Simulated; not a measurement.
Input and command of a calculation (plane waves; scalar-relativistic PAW potentials unless the input names others):

```yaml
crystal:
  lattice:
    - [3.0966003217, 0.0, 0.0]
    - [-1.5483001609, 2.681734544, 0.0]
    - [0.0, 0.0, 15.0512598697]
  atoms:
    - { symbol: Li, position: [0.0, 0.0, 0.0] }
    - { symbol: Li, position: [0.6666666667, 0.3333333333, 0.3333333333] }
    - { symbol: Li, position: [0.3333333333, 0.6666666667, 0.6666666667] }
    - { symbol: Mg, position: [0.6666666667, 0.3333333333, 0.8333333333] }
    - { symbol: Mg, position: [0.3333333333, 0.6666666667, 0.1666666667] }
    - { symbol: Mg, position: [0.0, 0.0, 0.5] }
basis:
  ecutwfc: 420
kpoints:
  mp_grid: { grid: [15, 15, 4] }
hamiltonian:
  xc: pbesol
  pseudopotentials: { kind: nc }
scf:
  occupations: { method: gaussian, width: 0.1 }
  max_iter: 100
output:
  forces: true
  eigenvalues: true
  stress: true
magnetization:
  spin_polarized: true
  spin_orbit: true
```

```bash
dft run input.yaml --threads 1 --pin off --max-ram 1331MiB --backend cpu --events-out ev --progress --plain --runs-dir out
```

**Question.** What is wrong with this input?

**Answer.** The program refuses it, because of spin-orbit coupling on scalar files and without noncollinear: true (magnetization: not typed → {"spin_polarized": true, "spin_orbit": true}; hamiltonian.pseudopotentials: not typed → {"kind": "nc"}). Without those keys it is accepted.

Abridged log:
```
Error: 2 input errors — fix all and re-run
  1. inconsistent input (magnetization.spin_orbit, magnetization.noncollinear): true requires noncollinear: true — spin–orbit coupling acts on 2-spinor wavefunctions; set both flags
  2. inconsistent input (magnetization.spin_orbit, hamiltonian.pseudopotentials.kind): true requires a fully-relativistic hamiltonian.pseudopotentials.kind (nc_fr or paw_fr), or kind: all_electron without datasets and paw, which then solves Dirac's equation on LAPW. paw_fr resolves this project's PAW files (source: dft) by j as it reads them
```